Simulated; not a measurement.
**AlGa3N4: pressure coefficient of the gap from its deformation potential**

Theory: DFT PBEsol, scalar-relativistic, plane waves, PAW. Cutoff 420 eV, mesh 6×8×6 in the first runs.

The relaxed cell is Pm with a = 5.142 Å, b = 3.165 Å, c = 5.478 Å, β = 90.0°. An equation of state gives B0 = 191.8 GPa at V0 = 11.146 Å³/atom, and gaps on the k mesh of 2.569 eV at 10.811 Å³/atom, 2.359 eV at 11.146 Å³/atom, 2.156 eV at 11.480 Å³/atom.

Predict dE_g/dP at zero pressure, and compare with cells relaxed under pressure.

A parabola in ln V through the three points has the slope a = dE_g/d ln V = -6.88 eV at V0. Since dP = −B d ln V, dE_g/dP = −a/B = 35.9 meV/GPa. Separate runs under pressure gave gaps (over the zone) of 2.285 eV at -2.03 GPa, 2.359 eV at -0.01 GPa, 2.431 eV at 2.06 GPa, a slope of 35.7 meV/GPa at zero. The two routes agree within 0.2 meV/GPa. Compression widens this gap. Pressure coefficients of semilocal functionals are as a rule better than their gaps.

The gap of this ordered nitride opens under compression because its edges respond unequally to shorter bonds. In wurtzite-derived AlGaN the conduction-band minimum is an antibonding mix of cation s and N s states, which rises steeply as the overlap grows, while the N 2p valence top moves less. Repulsion from the filled Ga 3d shell also pushes the valence top upward on compression and probably takes back a little of the opening.

The gap is almost linear in ln V over the computed range, so the slight flattening against pressure probably reflects the stiffening of the lattice rather than a change in the character of the band edges. The match between 35.9 and 35.7 meV/GPa shows that the elastic and electronic responses are mutually consistent, but it is no independent test of the functional, which both routes share. The gap of 2.359 eV itself lies well below what is known for Ga-rich AlGaN, mainly because semilocal Kohn–Sham gaps lack the derivative discontinuity. Whether a random alloy of the same composition has the same coefficient remains open.

Cost: 18 of the runs behind this (inputs of 8 atoms) took 16 to 72 s of wall time each (median 33 s), on 2 threads of various AMD EPYC processors. Of these: PBEsol fixed-volume relaxation (7 runs), 16 to 23 s each; PBEsol cell relaxation, 52 s. Launch command: `dft run input.yaml --threads 2 --pin off --max-ram 5120MiB --backend cpu --events-out ev --progress --plain --runs-dir out`. Each time covers all that its run computed. The hosts were shared, so the times are rough. The program was a development build.
